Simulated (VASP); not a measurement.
# AgI (Fm-3m) in VASP: a series of runs, part 2 of 2

VASP 6.6.1. The steps go on from the part before.

## (3) Single point, PBE

This run uses another cell than the first one, of 29.35 Å³/atom, 1.020 times its volume.

Input file INCAR:

```
PREC = Accurate
ENCUT = 520
EDIFF = 1E-6
ISMEAR = -1
SIGMA = 0.04
LREAL = False
LASPH = True
NELM = 100
ALGO = Fast
ISIF = 2
LWAVE = False
LCHARG = False
GGA = PE
NBANDS = 16
```

Input file KPOINTS:

```
Automatic mesh
0
Gamma
  4 4 4
```

Input file POSCAR:

```
AgI
1.0
    0.0000000000      3.0845000000      3.0845000000
    3.0845000000      0.0000000000      3.0845000000
    3.0845000000      3.0845000000      0.0000000000
I Ag
1 1
Direct
    0.5000000000      0.5000000000      0.5000000000
    0.0000000000      0.0000000000      0.0000000000
```

Potentials or basis: VASP PAW PBE potentials, release 64 (I, Ag).

Run with:

```
$ cat potpaw_PBE.64/I/POTCAR potpaw_PBE.64/Ag/POTCAR > POTCAR
$ mpirun -np 1 vasp_std > vasp.out
```

OUTCAR:

```text
PREC = Accurate
   ENCUT = 520
   EDIFF = 1E-6
   ISMEAR = -1
   LREAL = False
   LASPH = True
   NELM = 100
   ISIF = 2
   GGA = PE

 ion  position               nearest neighbor table
   1  0.500  0.500  0.500-   2 3.08   2 3.08   2 3.08   2 3.08   2 3.08   2 3.08
   2  0.000  0.000  0.000-   1 3.08   1 3.08   1 3.08   1 3.08   1 3.08   1 3.08

  LATTYP: Found a face centered cubic cell.
 ALAT       =     6.1690000000

  Lattice vectors:

 A1 = (   0.0000000000,   3.0845000000,   3.0845000000)
 A2 = (   3.0845000000,   0.0000000000,   3.0845000000)
 A3 = (   3.0845000000,   3.0845000000,   0.0000000000)

Analysis of symmetry for initial positions (statically):
=====================================================================
 Subroutine PRICEL returns:
 Original cell was already a primitive cell.

 Routine SETGRP: Setting up the symmetry group for a
 face centered cubic supercell.

 Subroutine GETGRP returns: Found 48 space group operations
 (whereof 48 operations were pure point group operations)
 out of a pool of 48 trial point group operations.

The static configuration has the point symmetry O_h .

Analysis of symmetry for dynamics (positions and initial velocities):
=====================================================================
 Subroutine PRICEL returns:
 Original cell was already a primitive cell.

 Routine SETGRP: Setting up the symmetry group for a
 face centered cubic supercell.

 Subroutine GETGRP returns: Found 48 space group operations
 (whereof 48 operations were pure point group operations)
 out of a pool of 48 trial point group operations.

The dynamic configuration has the point symmetry O_h .

 Subroutine INISYM returns: Found 48 space group operations
 (whereof 48 operations are pure point group operations),
 and found     1 'primitive' translations

----------------------------------------------------------------------------------------
[... 94 lines left out ...]
   IMIX   =      4    mixing-type and parameters
     AMIX     =   0.40;   BMIX     =  1.00
     AMIX_MAG =   1.60;   BMIX_MAG =  1.00
  volume/ion in A,a.u.               =      29.35       198.04
  Fermi-wavevector in a.u.,A,eV,Ry     =   1.104005  2.086266 16.583137  1.218826
  Thomas-Fermi vector in A             =   2.240471
   LORBIT       =      0    0 simple, 1 ext, 2 COOP (PROOUT), +10 PAW based schemes
   GGA     = PE    functional components
   LHFCALC =     F    Hartree Fock is set to
   AEXX    =    0.0000 exact exchange contribution
   IVDW    =     0    specifies the selected vdW correction
   LEPSILON=     F    determine dielectric tensor
   LRPA    =     F    only Hartree local field effects (RPA)
 non-spin polarized calculation
 RMM-DIIS sequential band-by-band and
  energy-cutoff  :      520.00
  volume of cell :       58.69
 maximum number of plane-waves:      1604
   NGX = 17   NGY = 17   NGZ = 17

 number of electron      18.0000006 magnetization

 Free energy of the ion-electron system (eV)
  ---------------------------------------------------
  ext. energy  EPLUGINS =         0.00000000
  ---------------------------------------------------
  free energy    TOTEN  =        -4.56281285 eV

  energy without entropy =       -4.56279737  energy(sigma->0) =       -4.56280511

 E-fermi :   4.9147     XC(G=0):  -9.4317

 val. band max:        4.5322385648   @ k =   0.5000   0.0000   0.0000
 cond. band min:       5.2547142879   @ k =   0.5000   0.5000   0.0000
 fundamental gap:      0.7224757231
 Fermi energy:         4.9146966900

 k-point     1 :       0.0000    0.0000    0.0000
  band No.  band energies     occupation
      1      -8.2290      2.00000
      2       1.4070      2.00000
      3       1.4070      2.00000
      4       1.4501      2.00000
      5       1.4501      2.00000
      6       1.4501      2.00000
[... 129 lines left out ...]
      3       0.9116      2.00000
      4       0.9116      2.00000
      5       1.7224      2.00000
      6       1.7918      2.00000
[... 8 lines left out ...]
     15      15.7157      0.00000
     16      17.4038      0.00000

------------------------ aborting loop because EDIFF is reached ----------------------------------------

  FORCE on cell =-STRESS in cart. coord.  units (eV):
  Direction    XX          YY          ZZ          XY          YZ          ZX
  --------------------------------------------------------------------------------------
  -------------------------------------------------------------------------------------
  Total        0.0475465      0.0475465      0.0475465      0.0000000     -0.0000000     -0.0000000
  in kB        1.2979118      1.2979118      1.2979118      0.0000000     -0.0000000     -0.0000000
  external PRESSURE =       1.2979118 kB  Pullay stress =       0.0000000 kB

 VOLUME and BASIS-vectors are now :
 -----------------------------------------------------------------------------
  energy-cutoff  :      520.00
  volume of cell :       58.69
      direct lattice vectors                 reciprocal lattice vectors
     0.000000000  3.084500000  3.084500000    -0.162100827  0.162100827  0.162100827
     3.084500000  0.000000000  3.084500000     0.162100827 -0.162100827  0.162100827
     3.084500000  3.084500000  0.000000000     0.162100827  0.162100827 -0.162100827

 POSITION                                       TOTAL-FORCE (eV/Angst)
 -----------------------------------------------------------------------------------
      3.08450      3.08450      3.08450        -0.000000      0.000000     -0.000000
      0.00000      0.00000      0.00000         0.000000     -0.000000      0.000000
 -----------------------------------------------------------------------------------
    total drift:                                0.000000     -0.000000     -0.000000

  FREE ENERGIE OF THE ION-ELECTRON SYSTEM (eV)
  ---------------------------------------------------
  free  energy   TOTEN  =        -4.5628128500 eV

  energy  without entropy=       -4.5627973714  energy(sigma->0) =       -4.56280511
```

OSZICAR:

```text
N       E                     dE             d eps       ncg     rms          rms(c)
DAV:   1     0.927188644181E+02    0.92719E+02   -0.78822E+03   256   0.964E+02
DAV:   2    -0.151439450537E+01   -0.94233E+02   -0.87540E+02   304   0.198E+02
DAV:   3    -0.462211494053E+01   -0.31077E+01   -0.30983E+01   304   0.378E+01
DAV:   4    -0.465981191440E+01   -0.37697E-01   -0.37694E-01   368   0.419E+00
DAV:   5    -0.466020101140E+01   -0.38910E-03   -0.38910E-03   336   0.321E-01    0.470E+00
RMM:   6    -0.456670948704E+01    0.93492E-01   -0.22166E-01   256   0.295E+00    0.338E+00
RMM:   7    -0.456279783157E+01    0.39117E-02   -0.18660E-02   261   0.620E-01    0.153E+00
RMM:   8    -0.456275983633E+01    0.37995E-04   -0.23442E-03   274   0.400E-01    0.173E-01
RMM:   9    -0.456279937969E+01   -0.39543E-04   -0.32188E-04   277   0.141E-01    0.469E-02
RMM:  10    -0.456281093915E+01   -0.11559E-04   -0.73483E-05   281   0.556E-02    0.265E-02
RMM:  11    -0.456281263680E+01   -0.16976E-05   -0.17881E-05   280   0.292E-02    0.125E-02
RMM:  12    -0.456281285004E+01   -0.21324E-06   -0.24924E-06   240   0.113E-02
   1 F= -.45628129E+01 E0= -.45628051E+01  d E =-.154786E-04
```

stdout:

```text
POSCAR found type information on POSCAR I Ag
 POSCAR found :  2 types and       2 ions
 scaLAPACK will be used
 LDA part: xc-table for (Slater+PW92), standard interpolation
 POSCAR, INCAR and KPOINTS ok, starting setup
 FFT: planning ... GRIDC
 FFT: planning ... GRID_SOFT
 FFT: planning ... GRID
 WAVECAR not read
 entering main loop
```

Wall time 7.3 s (1 thread of Intel Xeon Platinum 8488C (Sapphire Rapids), shared host); peak memory 0.17 GiB.

What came out:

```
Free energy            : -4.5628 eV
Pressure               : 0.1 GPa
Band gap on the k mesh : 0.72 eV, indirect (least direct gap 2.24 eV)
```

Levels at points of the mesh, in eV from the valence-band top:
```tsv
k point	band 6	band 7	band 8	band 9	band 10	band 11	band 12	band 13
(0.00, 0.00, 0.00)	-3.08	-1.26	-1.26	-1.26	0.98	8.15	8.15	8.15
(0.50, 0.00, 0.00)	-2.89	-2.56	0.00	0.00	3.43	5.39	5.39	5.83
(0.50, 0.50, 0.00)	-2.81	-2.65	-2.31	-2.31	0.72	5.64	9.21	9.82
```

Caveat: the k mesh is coarse (spacing up to 0.44 Å⁻¹), so the values aren't converged; spin-orbit coupling is left out, which moves the levels of the heavy elements.

## (4) Single point, PBE

This run uses another cell than the first one, of 29.35 Å³/atom, 1.020 times its volume.

Input file INCAR:

```
SYSTEM = AgI
PREC = Accurate
ENCUT = 520
EDIFF = 1E-6
ISMEAR = -1
SIGMA = 0.03
LREAL = .False.
LASPH = .True.
NELM = 100
ALGO = Normal
ISIF = 2
LWAVE = .False.
LCHARG = .False.
GGA = PE
NBANDS = 16
```

Input file KPOINTS:

```
Automatic mesh
0
Gamma
  6 6 6
  0 0 0
```

POSCAR is that of step 3.

Run with:

```
$ cat potpaw_PBE.64/I/POTCAR potpaw_PBE.64/Ag/POTCAR > POTCAR
$ mpirun -np 1 vasp_std > vasp.out
```

Run time: 8 s. Hardware: 1 thread of AMD EPYC 9R45 (Zen 5), shared host; peak memory 0.15 GiB.

The run converged. Its results:

| Quantity | Value |
| --- | --- |
| Free energy | -4.5984 eV |
| Pressure | -0.2 GPa |
| Band gap on the k mesh | 0.74 eV, indirect (least direct gap 2.26 eV) |

Levels at points of the mesh, in eV from the valence-band top:
```tsv
k point	band 5	band 6	band 7	band 8	band 9	band 10	band 11	band 12	band 13	band 14
(0.00, 0.00, 0.00)	-3.06	-3.06	-1.27	-1.27	-1.27	0.99	8.16	8.16	8.16	9.35
(0.50, 0.00, 0.00)	-2.87	-2.87	-2.54	0.00	0.00	3.43	5.40	5.40	5.84	10.53
(0.50, 0.50, 0.00)	-2.79	-2.79	-2.63	-2.31	-2.31	0.74	5.64	9.21	9.83	9.83
```

Caveat: spin-orbit coupling is left out, which moves the levels of the heavy elements. A k mesh can miss the band edges.

## (5) Single point, PBE+D4 (atoms moved at random, drawn with an rms of 0.02 Å)

Input file INCAR:

```
SYSTEM = AgI
PREC = Accurate ; ENCUT = 520
EDIFF = 1E-6 ; ISMEAR = 0
SIGMA = 0.1 ; LREAL = .False.
LASPH = .True. ; NELM = 100
ALGO = Fast ; ISIF = 2
LWAVE = .False. ; LCHARG = .False.
GGA = PE ; IVDW = 13
NBANDS = 16
```

Input file KPOINTS:

```
regular mesh
0
Gamma
  8 8 8
  0 0 0
```

Input file POSCAR:

```
AgI
1.0
    0.0000000000      3.0845000000      3.0845000000
    3.0845000000      0.0000000000      3.0845000000
    3.0845000000      3.0845000000      0.0000000000
I Ag
1 1
Direct
    0.4957500000      0.5019380000      0.4985960000
    0.0015500000      0.0016690000      0.0001510000
```

Potentials or basis: VASP PAW PBE potentials, release 64 (I, Ag).

Run with:

```
$ cat potpaw_PBE.64/I/POTCAR potpaw_PBE.64/Ag/POTCAR > POTCAR
$ mpirun -np 1 vasp_std > vasp.out
```

OUTCAR:

```text
SYSTEM = AgI
   PREC = Accurate
   ENCUT = 520
   EDIFF = 1E-6
   ISMEAR = 0
   LREAL = .False.
   LASPH = .True.
   NELM = 100
   ISIF = 2
   GGA = PE
   IVDW = 13

 ion  position               nearest neighbor table
   1  0.496  0.502  0.499-   2 3.06   2 3.07   2 3.08   2 3.09   2 3.10   2 3.11
   2  0.002  0.002  0.000-   1 3.06   1 3.07   1 3.08   1 3.09   1 3.10   1 3.11

  LATTYP: Found a face centered cubic cell.
 ALAT       =     6.1690000000

  Lattice vectors:

 A1 = (   0.0000000000,   3.0845000000,   3.0845000000)
 A2 = (   3.0845000000,   0.0000000000,   3.0845000000)
 A3 = (   3.0845000000,   3.0845000000,   0.0000000000)
[... 643 lines left out ...]

  DFT-D4 for vdW energy calculation

  Edisp (eV):   -0.84150

  FORCE on cell =-STRESS in cart. coord.  units (eV):
  Direction    XX          YY          ZZ          XY          YZ          ZX
  --------------------------------------------------------------------------------------
  -------------------------------------------------------------------------------------
  Total      -0.91876    -0.91337    -0.91580    -0.00017    -0.00083    -0.00011
  in kB     -25.08007   -24.93298   -24.99938    -0.00465    -0.02273    -0.00297
  external pressure =      -25.00 kB  Pullay stress =        0.00 kB

 VOLUME and BASIS-vectors are now :
 -----------------------------------------------------------------------------
  energy-cutoff  :      520.00
  volume of cell :       58.69
      direct lattice vectors                 reciprocal lattice vectors
     0.000000000  3.084500000  3.084500000    -0.162100827  0.162100827  0.162100827
     3.084500000  0.000000000  3.084500000     0.162100827 -0.162100827  0.162100827
     3.084500000  3.084500000  0.000000000     0.162100827  0.162100827 -0.162100827

 POSITION                                       TOTAL-FORCE (eV/Angst)
 -----------------------------------------------------------------------------------
      3.08615      3.06706      3.07737         0.001813      0.010255      0.007735
      0.00561      0.00525      0.00993        -0.001813     -0.010255     -0.007735
 -----------------------------------------------------------------------------------
    total drift:                               -0.000098     -0.000218     -0.000234

  FREE ENERGIE OF THE ION-ELECTRON SYSTEM (eV)
  ---------------------------------------------------
  free  energy   TOTEN  =        -5.4419971707 eV

  energy  without entropy=       -5.4419971694  energy(sigma->0) =       -5.44199717
```

Run time: 77 s. Hardware: 1 thread of Intel Xeon Platinum 8488C (Sapphire Rapids), shared host; peak memory 0.37 GiB.

What came out:

| Quantity | Value |
| --- | --- |
| Free energy | -5.4420 eV |
| Pressure | -2.5 GPa |
| Largest force | 0.013 eV/Å |
| Band gap on the k mesh | 0.74 eV, indirect (least direct gap 2.26 eV) |
| Dispersion energy per atom | -0.421 eV |

Forces in eV/Å, atoms in the order of the input:
```
I    0.002  0.010  0.008
Ag  -0.002 -0.010 -0.008
```

Caveat: spin-orbit coupling is left out, which moves the levels of the heavy elements. A k mesh can miss the band edges.

## (6) Summary

```tsv
level	spin	cell	k mesh	smearing	exchange at q = 0	grid for exact exchange (PRECFOCK)	mesh quality	gap on the mesh (eV)	pressure (GPa)
r2SCAN0+D4	collinear, typed start	Fm-3m, 28.76 Å³/atom	4 × 4 × 4	gaussian 0.01 eV	truncated	Normal	coarse	2.86	-0.6
PBE	off	Fm-3m, 29.35 Å³/atom	4 × 4 × 4	fermi-dirac 0.04 eV	-	-	coarse	0.72	0.1
PBE	off	Fm-3m, 29.35 Å³/atom	6 × 6 × 6	fermi-dirac 0.03 eV	-	-	not flagged	0.74	-0.2
PBE+D4	off	atoms moved at random, drawn with an rms of 0.02 Å	8 × 8 × 8	gaussian 0.1 eV	-	-	not flagged	0.74	-2.5
```

Alike in all rows: task single point; potentials or basis VASP PAW PBE potentials, release 64 (I, Ag); cutoff (eV) 520.

Caveats: some runs use coarse meshes; spin-orbit coupling is left out, which moves the levels of the heavy elements; the PAW data sets were made with another functional, which shifts forces and pressure a little (some runs).

Total energies depend on the potentials used, so only differences within one code and one set of settings carry meaning.
